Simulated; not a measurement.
**Bands of ScCuO$_{2}$**

```
Sc Cu O
1.0
     1.60775    0.92823    5.69633
    -1.60775    0.92823    5.69633
     0.00000   -1.85647    5.69633
Sc Cu O
1 1 2
Direct
  0.50000 0.50000 0.50000
  0.00000 0.00000 0.00000
  0.10520 0.10520 0.10520
  0.89480 0.89480 0.89480
```

Atoms are numbered in the order listed.

The cell comes from COD entry 1539824, which wasn't checked; take it as a given geometry.

These are results of DFT, PBEsol, all-electron LAPW, scalar-relativistic, not measurements.

The runs use a Γ-centred 12×12×12 k mesh, Fermi–Dirac smearing of 0.05 eV, basis error target 1 meV/atom, no spin polarisation.

Points in fractions of the reciprocal vectors of this cell: Γ (0, 0, 0), T (0.5, 0.5, 0.5), H2 (0.816, 0.184, 0.5), H0 (0.5, -0.184, 0.184), L (0.5, 0, 0), S0 (0.342, -0.342, 0), S2 (0.658, 0, 0.342), F (0.5, 0, 0.5). The path runs Γ–T–H2–H0–L–Γ–S0–S2–F. Energies are in eV from the top of the valence band; (×n) counts levels within 4 meV of each other, which need not be degenerate by symmetry.

Metal or insulator at this level of theory?

An insulator or semiconductor: gap 2.07 eV, direct at L (0.5, 0, 0).

Tabulate bands 24 to 30, counted from the lowest band of the run, along the path.


```tsv
k (1/Å)	point	band 24	band 25	band 26	band 27	band 28	band 29	band 30
0.00	Γ	-1.33	-1.33	-0.91	-0.91	2.52	3.25	3.25
0.08		-1.33	-1.33	-0.87	-0.87	2.58	3.25	3.25
0.16		-1.33	-1.33	-0.75	-0.75	2.77	3.24	3.24
0.24		-1.32	-1.32	-0.60	-0.60	3.05	3.24	3.24
0.32		-1.32	-1.32	-0.45	-0.45	3.23	3.23	3.39
0.39		-1.32	-1.32	-0.33	-0.33	3.22	3.22	3.69
0.47		-1.32	-1.32	-0.25	-0.25	3.22	3.22	3.68
0.55	T	-1.32	-1.32	-0.23	-0.23	3.21	3.21	3.66
0.73		-1.34	-1.30	-0.29	-0.26	3.14	3.29	3.71
0.90		-1.37	-1.22	-0.43	-0.34	2.97	3.42	3.84
1.08		-1.42	-1.07	-0.57	-0.44	2.76	3.44	3.81
1.26		-1.42	-0.74	-0.68	-0.53	2.61	3.37	3.90
1.43		-1.23	-0.77	-0.58	-0.34	2.77	3.28	4.09
1.61		-1.17	-0.81	-0.59	-0.12	3.21	3.30	4.18
1.79	H2	-1.20	-0.80	-0.58	-0.05	3.12	3.79	4.00
1.84		-1.21	-0.80	-0.58	-0.05	3.11	3.81	3.98
1.90		-1.22	-0.80	-0.58	-0.05	3.11	3.82	3.97
1.95		-1.22	-0.81	-0.57	-0.05	3.10	3.83	3.96
2.01		-1.22	-0.81	-0.57	-0.05	3.10	3.83	3.96
2.06		-1.22	-0.80	-0.58	-0.05	3.11	3.82	3.97
2.12		-1.21	-0.80	-0.58	-0.05	3.11	3.81	3.98
2.17	H0	-1.20	-0.80	-0.58	-0.05	3.12	3.79	4.00
2.27		-1.24	-0.76	-0.58	-0.04	3.02	3.89	3.90
2.38		-1.17	-0.72	-0.57	-0.03	2.86	3.83	3.94
2.48		-1.09	-0.66	-0.57	-0.02	2.65	3.79	4.01
2.58		-1.01	-0.59	-0.57	-0.01	2.43	3.75	4.12
2.69		-0.95	-0.58	-0.54	0.00	2.24	3.69	4.25
2.79		-0.90	-0.58	-0.49	0.00	2.11	3.64	4.36
2.89	L	-0.89	-0.58	-0.48	0.00	2.07	3.62	4.40
3.06		-0.91	-0.60	-0.50	-0.24	2.27	3.67	4.36
3.22		-0.97	-0.78	-0.59	-0.57	2.62	3.78	4.02
3.38		-1.16	-1.06	-0.68	-0.66	2.87	3.50	4.02
3.55		-1.33	-1.16	-0.78	-0.76	2.99	3.17	3.78
3.71		-1.35	-1.24	-0.86	-0.84	2.80	3.17	3.52
3.87		-1.33	-1.30	-0.90	-0.89	2.60	3.23	3.32
4.04	Γ	-1.33	-1.33	-0.91	-0.91	2.52	3.25	3.25
4.23		-1.34	-1.29	-0.90	-0.90	2.62	3.23	3.34
4.42		-1.37	-1.20	-0.87	-0.83	2.87	3.21	3.53
4.61		-1.40	-1.04	-0.81	-0.72	3.19	3.27	3.61
4.80		-1.42	-0.77	-0.76	-0.62	3.42	3.42	3.48
4.99		-1.28	-0.73	-0.56	-0.40	3.11	3.60	3.73
5.18		-1.21	-0.74	-0.54	-0.12	2.96	3.78	3.90
5.37	S0	-1.22	-0.81	-0.57	-0.05	3.10	3.84	3.96
5.43		-1.22	-0.80	-0.57	-0.05	3.09	3.84	3.95
5.48		-1.23	-0.79	-0.58	-0.05	3.08	3.85	3.95
5.53		-1.23	-0.78	-0.58	-0.05	3.08	3.85	3.94
5.59		-1.23	-0.78	-0.58	-0.05	3.08	3.85	3.94
5.64		-1.23	-0.79	-0.58	-0.05	3.08	3.85	3.95
5.69		-1.22	-0.80	-0.57	-0.05	3.09	3.84	3.95
5.75	S2	-1.22	-0.81	-0.57	-0.05	3.10	3.84	3.96
5.83		-1.16	-0.84	-0.60	-0.06	3.19	3.76	4.04
5.92		-1.09	-0.88	-0.63	-0.08	3.21	3.75	4.12
6.01		-1.03	-0.92	-0.67	-0.10	3.15	3.80	4.01
6.10		-0.97	-0.95	-0.70	-0.12	3.05	3.80	3.88
6.19		-0.97	-0.93	-0.72	-0.13	2.95	3.64	3.96
6.27		-0.99	-0.90	-0.74	-0.14	2.89	3.54	4.01
6.36	F	-0.99	-0.89	-0.74	-0.14	2.87	3.51	4.02
```

Kohn–Sham gaps of semilocal functionals usually fall short of measured ones.

Time and hardware: the run behind this (4 atoms in its input) took 5.3 min of wall time on one thread of Arm Neoverse V1, with a peak memory of 2 GiB. The command was `dft run input.yaml --threads 1 --pin off --max-ram 4096MiB --backend cpu --events-out ev --progress --plain --runs-dir out`. The host was shared with other jobs. The program was a development build.
